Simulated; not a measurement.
Mn$_{3}$GaC: levels along high-symmetry lines

```
Mn Ga C
1.0
     3.89600    0.00000    0.00000
     0.00000    3.89600    0.00000
     0.00000    0.00000    3.89600
Mn Ga C
3 1 1
Direct
  0.00000 0.50000 0.50000
  0.50000 0.00000 0.50000
  0.50000 0.50000 0.00000
  0.00000 0.00000 0.00000
  0.50000 0.50000 0.50000
```

Atom numbers follow the list: Mn1, Mn2, Mn3, Ga4, C5.

The geometry is COD entry 1008110, unchecked; take it as a test cell.

The magnetic state is the one reached from the start moments; no search over orders was made, so it needn't be the ground state.

Method: DFT, PBE, all-electron LAPW, scalar-relativistic.

Settings: a Γ-centred 8×8×8 k mesh, Fermi–Dirac smearing of 0.05 eV, basis error target 1 meV/atom, spin-polarised from start moments Mn1 4, Mn2 4, Mn3 4 μB, ending with a cell moment of 5.02 μB.

Points in fractions of the reciprocal vectors of this cell: Γ (0, 0, 0), X (0, 0.5, 0), M (0.5, 0.5, 0), R (0.5, 0.5, 0.5). The path joins them by straight lines in the order Γ–X–M–Γ–R–X–R–M; legs that retrace an earlier one aren't tabulated. Energies are in eV from the Fermi level.

List the spin-up levels at R between -5 and 5 eV.

-2.19 (×3), -1.87 (×3), -1.81 (×3), -0.94 (×2), 0.10 (×3), 1.16, 2.56 (×3).

List the spin-up levels at M between -5 and 5 eV.

-4.74, -3.54 (×2), -3.13, -1.88 (×2), -1.77 (×2), -1.10, -1.03, -0.90, -0.72, -0.60, 0.69 (×2), 2.25.

List the spin-up levels at Γ between -5 and 5 eV.

-3.24 (×3), -3.07 (×3), -3.02 (×2), -1.21 (×3), -0.90 (×2), 0.10, 0.29 (×3), 2.74, 2.86 (×3).

What is the band gap?

none: bands cross the Fermi level, a metal.

Run time: the run behind this (5 atoms in its input) took 2.1 min of wall time on 2 threads (processor not recorded). The program was a development build.
